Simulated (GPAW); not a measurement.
Input of a GPAW 26.7.0 run:

run.py

```python
from ase import Atoms
from ase.dft.bandgap import bandgap
from ase.io import write
from ase.units import GPa
from gpaw import GPAW, PW, setup_paths

setup_paths.insert(0, '.')

atoms = Atoms(['Nb', 'B', 'B'],
              cell=[[3.086, 0.0, 0.0],
                    [-1.543, 2.6725543961, 0.0],
                    [0.0, 0.0, 3.306]],
              scaled_positions=[[-0.001893, -0.005831, 0.010435],
                                [0.660358, 0.330092, 0.494811],
                                [0.340396, 0.655526, 0.518055]],
              pbc=True)

calc = GPAW(mode=PW(800),
            xc='PBEsol',
            kpts={'size': (10, 10, 8), 'gamma': True},
            occupations={'name': 'fermi-dirac', 'width': 0.05},
            nbands=21,
            convergence={'density': 1e-05, 'energy': 1e-05},
            maxiter=150,
            txt='gpaw.txt')
atoms.calc = calc
energy = atoms.get_potential_energy()
forces = atoms.get_forces()
stress = atoms.get_stress()
calc.write('gs.gpw')
write('result.traj', atoms)
print(f'Energy: {energy:.6f} eV')
print('Forces (eV/A):')
print(forces.round(4))
print('Stress (GPa):', (stress / GPa).round(3))
print('Fermi level:', round(calc.get_fermi_level(), 4), 'eV')
print(f'Gap: {bandgap(calc)[0]:.4f} eV, direct: {bandgap(calc, direct=True)[0]:.4f} eV')
```

Potentials or basis: PAW data sets generated in the run's folder for this functional, pw.

Run with:

```console
$ gpaw-setup -f PBEsol B Nb
$ OMP_NUM_THREADS=1 python run.py
```

Question: What does it give for the largest force?

Answer: 0.932 eV/Å.

Question: Predict the band gap on the k mesh.

Answer: None (metal or under the smearing width).

Stress tensor (GPa, compression positive):
```
 0.86 -0.29  0.09
-0.29  0.50 -0.03
 0.09 -0.03 -1.80
```

Cost: the PBEsol single point behind this (3 atoms in its input) took 3.5 min (wall time) on one thread of Arm Neoverse V2. The host was shared, so the time is rough.
